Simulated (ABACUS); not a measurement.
# Sb: equation of state with PBE

Crystal: Sb.

```
Sb
1.0
     2.15420    1.24373    3.75800
    -2.15420    1.24373    3.75800
     0.00000   -2.48746    3.75800
Sb
2
Direct
  0.76651 0.76651 0.76651
  0.23349 0.23349 0.23349
```

```json
{
  "Program": "ABACUS 3.10.1",
  "Task": "equation of state",
  "Functional": "PBE",
  "Potentials or basis": "PseudoDojo NC FR 0.4 PBE standard",
  "Cutoff": "1361 eV",
  "Density cutoff": "5442 eV",
  "Basis": "DZP LCAO (the cutoffs set its grid)",
  "k mesh": "5 × 5 × 5",
  "Occupations": "fermi-dirac, width 0.05 eV",
  "Spin": "spin-orbit coupling, no magnetisation",
  "Orbital files": "Sb Sb_confined-atom_8au_2s2p2d.orb",
  "Radial cutoff of the potentials (pseudo_rcut)": "10 bohr",
  "SCF threshold on the density": "1e-07",
  "Max SCF steps": "100",
  "Eigensolver": "genelpa",
  "Mixing": "broyden",
  "Mixing share": "0.4",
  "Symmetry key": "0",
  "Bands": "38"
}
```

```json
{
 "Equilibrium volume": "32.27 Å³/atom (rough: see the caveat)",
 "Bulk modulus at fixed shape and positions": "50 GPa (rough)"
}
```

Energy against volume, from the lowest point:
| volume (Å³/atom) | energy (meV/atom) |
| --- | --- |
| 28.393 | 91.99 |
| 29.602 | 40.07 |
| 30.810 | 10.88 |
| 32.018 | 0.00 |

All runs of the series together: 2.1 min on 4 threads of AMD EPYC 7R13 Processor (Zen 3), on a shared host.

Caveat: the atomic orbitals were generated for these runs and aren't a published set; the minimum lies near or beyond the end of the volumes run; the cell was scaled at fixed shape and fractional positions, which overstates the stiffness of a crystal with free parameters, most of all of layers and chains; the basis of atomic orbitals isn't converged, which shifts pressures, moduli and gaps.
